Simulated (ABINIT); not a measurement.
The system is InP.

```
In P
1.0
     4.16811    0.00000    0.00000
    -2.08406    3.60969    0.00000
     0.00000    0.00000    6.83999
In P
2 2
Direct
  0.33333 0.66667 0.00020
  0.66667 0.33333 0.50020
  0.33333 0.66667 0.37480
  0.66667 0.33333 0.87480
```

Measurements of this composition are mostly on another form, of space group No. 216.

Base run:

* Program: ABINIT 10.8.3 (patched build)
* Functional: LDA
* Potentials or basis: JTH PAW LDA v2.0 sp
* Cutoff: 544 eV
* k mesh: 7 × 7 × 4
* Occupations: fermi-dirac, width 0.05 eV
* Spin: no spin polarisation

Its results: band gap on the k mesh 0.50 eV, direct.

Question: The run is repeated on the same cell with these changes: potentials or basis from JTH PAW LDA v2.0 sp to JTH PAW LDA v2.0; valence electrons from 16 to 36. What comes out?

Answer: Band gap on the k mesh 0.40 eV, direct.

Caveats: spin-orbit coupling is left out, which moves the levels of the heavy elements; this set keeps more shells in the core, which shifts pressures and gaps (some runs).

Run times: of two timed runs behind this (LDA band structure; inputs of 4 atoms), the shorter needed 76 s of wall time and the longer 2 min, on one thread of Arm Neoverse V1 or Intel Xeon Platinum 8488C (Sapphire Rapids). Launch command: `abinit run.abi > log 2>&1`. The hosts were shared with other jobs, which can slow a run.
